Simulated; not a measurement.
**NiTe2 (Melonite) under changes of volume**

One of the cells (22.795 Å³/atom); the others are scaled copies at fixed shape and fractional positions:

```
Te Ni
1.0
     3.86100    0.00000    0.00000
    -1.93050    3.34372    0.00000
     0.00000    0.00000    5.29700
Te Ni
2 1
Direct
  0.66667 0.33333 0.75000
  0.33333 0.66667 0.25000
  0.00000 0.00000 0.00000
```

| Item | Value |
| --- | --- |
| Program | unnamed code |
| Functional | PBE |
| Potentials or basis | all-electron LAPW, scalar-relativistic |
| Cutoff | 292 eV (chosen from the basis error) |
| Basis error allowed | 0.001 eV/atom |
| k mesh | 8 × 8 × 5 |
| Occupations | fermi-dirac, width 0.05 eV |
| Spin | collinear spin, ferromagnetic start |
| Starting moments | [0.0, 0.0, 1.0] μB |

```csv
volume (Å³/atom),energy over the lowest point (meV/atom),pressure (GPa),largest force (eV/Å)
21.427,33.13,7.0,0.425
21.883,16.62,4.8,0.259
22.339,6.01,2.8,0.106
22.795,0.66,1.0,0.035
23.251,0.00,-0.5,0.165
23.707,3.52,-1.9,0.284
24.163,?,?,?
```

Problem. What does the run at 24.163 Å³/atom give?

Solution. Energy over the lowest point 10.73 meV/atom; pressure -3.2 GPa; largest force 0.393 eV/Å.

Worked out: A Birch-Murnaghan fit of order 3 (a polynomial in V^(-2/3)) to the other rows has its minimum at 23.09 Å³/atom with B0 = V·E''(V) = 77 GPa and B' = 4.8 at fixed shape and positions, which overstates the stiffness. It gives 10.77 meV/atom at 24.163 Å³/atom, against the run's 10.73, and -dE/dV = -3.2 GPa, against -3.2.

Energies are extrapolated to zero smearing.

Caveats: the starting moments weren't kept.

Time and hardware: 7 timed runs behind this (PBE single point; inputs of 3 atoms) needed 63 to 91 s of wall time each (median 76 s), on 4 threads of AMD EPYC (Zen 3). Launch command: `dft run input.yaml --threads 4 --pin off --max-ram 12288MiB --backend cpu --events-out ev --progress --plain --runs-dir out`. The hosts were shared with other jobs. The program was a development build.
